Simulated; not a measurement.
Level of theory: DFT PBE, scalar-relativistic, plane waves, PAW. Settings: cutoff 420 eV, Γ-centred meshes spaced at most about 0.3 Å⁻¹, and about 0.25 Å⁻¹ or finer for metals (2π included), Gaussian smearing. No spin polarisation.

Each guess is relaxed in cell and atoms at zero pressure, on a coarse mesh first where it starts far from rest and then on a converged one. The steps can't lower the symmetry of the start, but it can rise. Energies are static (0 K, no zero-point motion).

This guess for BiTe isn't its lowest structure:

```xyz
4
Lattice="4.8123 0.0000 0.0000 -2.4061 4.1676 0.0000 0.0000 0.0000 7.8962" Properties=species:S:1:pos:R:3 pbc="T T T"
Bi    0.0000    2.7784    2.9582
Bi    2.4062    1.3892    6.9063
Te    0.0000    2.7784    0.0028
Te    2.4062    1.3892    3.9509
```

Q: Where does the relaxation end?

A: P6_3mc at 39.6 Å³/atom → P6_3/mmc at 42.3 Å³/atom. Conventional cell: a = 5.471 Å, c = 6.524 Å. Around Bi lie 5 Te at 3.16–3.26 Å; around Te lie 5 Bi at 3.16–3.26 Å.

Space group P6_3/mmc (No. 194). a = 5.471 Å, b = 5.471 Å, c = 6.524 Å, α = 90.00°, β = 90.00°, γ = 120.00°
| atom | site | symmetry | x | y | z |
| --- | --- | --- | --- | --- | --- |
| Bi | 2c | -6m2 | 0.3333 | 0.6667 | 0.2500 |
| Te | 2d | -6m2 | 0.3333 | 0.6667 | 0.7500 |

Q: How far does this end lie above the lowest form of BiTe relaxed in the same way, and what is that form?

A: It lies 291 meV/atom above the lowest of the 8 forms computed, a structure that the Crystallography Open Database (COD) lists. Space group P-3m1 (No. 164), trigonal, a = 4.481 Å, c = 25.073 Å. Bi on its first site has 3 Te at 3.09 Å and 3 Te at 3.30 Å; Bi on its second site is surrounded by 6 Te at 3.11–3.28 Å; Bi on its third site is surrounded by 3 Bi at 3.08 Å and 3 Te at 3.71 Å; around Te on its first site lie 3 Bi at 3.09 Å; 2 more sites not described. That form has 36.3 Å³/atom and no gap on its mesh, nor has the guess's end. Counting Te atoms around Bi (those within 1.25 times the shortest such distance or 1.15 times the sum of covalent radii; the shortest distance is added where it is long for a bond; a slash parts the counts of unlike sites), the guess's end has Bi 5 and the lowest form has Bi 3 from 3.7 Å/6.

Weakly bound directions are ill-defined at this level, which has no dispersion term (P-3m1), and this can change margins and order among such cells. These runs have no spin–orbit coupling, which can matter for Bi and Te. Some types were kept out of the candidates beforehand, so the set may lack a known form.
